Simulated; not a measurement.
A plane-wave DFT run (scalar-relativistic PAW potentials unless the input names others): input and command.

```yaml
crystal:
  lattice:
    - [4.1959775655, 0.0750923461, 0.0634727212]
    - [0.0750923461, 4.4212041106, -0.0878862855]
    - [0.063521263, -0.087953498, 4.1706364803]
  atoms:
    - { symbol: Ba, position: [0.5004838799, 0.4996510577, 0.4869936237] }
    - { symbol: Sc, position: [-0.0401278387, 0.0110287311, 0.0258672079] }
    - { symbol: O, position: [0.4784855365, -0.0304436545, -0.014865895] }
    - { symbol: O, position: [0.0384830808, 0.4704529731, -0.0507840894] }
    - { symbol: F, position: [0.0226753415, 0.0493108926, 0.5527891529] }
basis:
  ecutwfc: 420
  ecutrho_ratio: 6
kpoints:
  mp_grid: { grid: [6, 6, 6] }
hamiltonian:
  xc: pbe
scf:
  occupations: { method: gaussian, width: 0.05 }
  mixing: { preconditioner: none }
output:
  forces: true
  eigenvalues: true
  stress: true
```

```bash
dft run input.yaml --threads 1 --pin off --max-ram 2560MiB --backend cpu --events-out ev --progress --plain --runs-dir out
```

Abridged log:
```
Pseudopotentials: kind: paw
Pseudopotential: Ba, paw, valence charge 10, recommended cutoff 420 eV (normal)
Pseudopotential: Sc, paw, valence charge 11, recommended cutoff 420 eV (normal)
Pseudopotential: O, paw, valence charge 6, recommended cutoff 420 eV (normal)
Pseudopotential: F, paw, valence charge 7, recommended cutoff 420 eV (normal)
Functional definition: PBE
Crystal: 5 atoms, lattice volume = 77.296 Å³
Basis set: ecut = 420 eV, 1503 PW (Γ), exchange–correlation on 72×80×72 points (8 copies of the dense FFT grid, shifted against one another)
Bands: 25, of which v1, the nominal top of the filled ones, is band 20 counted from 1 (19 counted from 0)
Symmetry: 1 space group operations
Space group: P1 (ITA 1), of the structure as read, at distance tolerance 4.3e-5 Å
k-points: 112 of 216 (time reversal used)
Initial density: superposition of atomic densities (neutral atoms: chi_scale 0, normalization atom), corrected by the library's trained network
Initial wavefunctions: pseudopotential atomic-orbital guess
Functional: x = pbe(κ = 0.804, μ = 0.21951497), c = pbe(β = 0.06672455)
SCF iter   1: F=—  HF=-10036.777805 eV  |F-HF|=—  |Δ(HF+E_count)|=         —  Δρ=2.79e-3  dr2=3.94e-3  ethr=1.77e-3  ⟨swp⟩=6.3  Hψ=14602  notcnv=0
SCF iter   2: F=—  HF=-10036.778576 eV  |F-HF|=—  |Δ(HF+E_count)|=   7.71e-4  Δρ=2.52e-3  dr2=4.40e-3  ethr=9.85e-6  ⟨swp⟩=2.1  Hψ=5844  notcnv=0  defer=74
SCF iter   3: F=—  HF=-10036.777890 eV  |F-HF|=—  |Δ(HF+E_count)|=   6.86e-4  Δρ=9.14e-4  dr2=3.83e-4  ethr=9.85e-6  ⟨swp⟩=2.0  Hψ=4235  notcnv=0  defer=74
SCF iter   4: F=—  HF=-10036.777963 eV  |F-HF|=—  |Δ(HF+E_count)|=   7.26e-5  Δρ=3.30e-4  dr2=4.25e-5  ethr=9.58e-7  ⟨swp⟩=2.0  Hψ=4467  notcnv=0
automatic band count: iteration 4 solves 24 bands in place of 25: the levels show a gap, and the empty bands left out lie too high to hold charge; the band table lists the bands solved (type scf.n_extra_bands for more)
SCF iter   5: F=—  HF=-10036.778008 eV  |F-HF|=—  |Δ(HF+E_count)|=   4.47e-5  Δρ=1.05e-4  dr2=4.87e-6  ethr=1.06e-7  ⟨swp⟩=2.0  Hψ=4371  notcnv=0
SCF iter   6: F=—  HF=-10036.778011 eV  |F-HF|=—  |Δ(HF+E_count)|=   2.95e-6  Δρ=3.83e-5  dr2=7.37e-7  ethr=1.22e-8  ⟨swp⟩=2.0  Hψ=4371  notcnv=0
SCF iter   7: F=—  HF=-10036.778011 eV  |F-HF|=—  |Δ(HF+E_count)|=   6.04e-7  Δρ=2.29e-5  dr2=2.91e-7  ethr=1.84e-9  ⟨swp⟩=2.0  Hψ=4408  notcnv=0
SCF iter   8: F=-10036.778011 eV  HF=-10036.778011 eV  |F-HF|=2.89e-8  |Δ(HF+E_count)|=   7.45e-8  Δρ=7.03e-6  dr2=1.77e-8  ethr=2.50e-10  ⟨swp⟩=3.7  Hψ=10390  notcnv=0
SCF 1 converged in 8 iterations: F = -10036.778011 eV  dr2 = 1.77e-8
SCF converged after 8 iterations
Free energy (F): -10036.778011 eV
Harris-Foulkes:  -10036.778011 eV  (|F-HF|=2.89e-8)
Internal energy: -10036.778011 eV  (E = F + TS)
E sigma→0 (E₀):  -10036.778011 eV
Fermi energy:    10.126256 eV
--- Forces (eV/Å), atoms counted from 1 ---
  atom   1  Ba    -0.57419887     0.15441321     0.65596578
  atom   2  Sc     1.12194531    -0.09210427    -0.45660842
  atom   3  O      1.07219792     0.01791564     0.89043193
  atom   4  O     -1.09997564     0.79978024     1.41668022
  atom   5  F     -0.51995653    -0.88001894    -2.50649917
--- Stress (GPa, compression-positive) ---
       -4.416474      -3.285725      -1.483599
       -3.285725      -5.161396       3.625841
       -1.483599       3.625840      -0.628726
  P = ⅓ Tr σ = -3.4022 GPa (-34.022 kbar)
```

Apart from outputs and empty bands, the input differs from a reference run on usual settings in basis.ecutrho_ratio: not typed → 6; scf.mixing.preconditioner: not typed → "none". The reference, at the same geometry (not necessarily relaxed), gave pressure -3.40 GPa, largest force 2.707 eV/Å, gap on the mesh 2.92 eV. This run converged in 8 SCF iterations (reference: 8) with an energy at zero smearing within 0.01 meV/atom of the reference's, pressure -3.40 GPa, largest force 2.707 eV/Å, gap on the mesh 2.92 eV.

The run took 11 s on 1 thread of Intel(R) Xeon(R) 6975P-C (Granite Rapids), on a shared host, peak memory 0.53 GiB.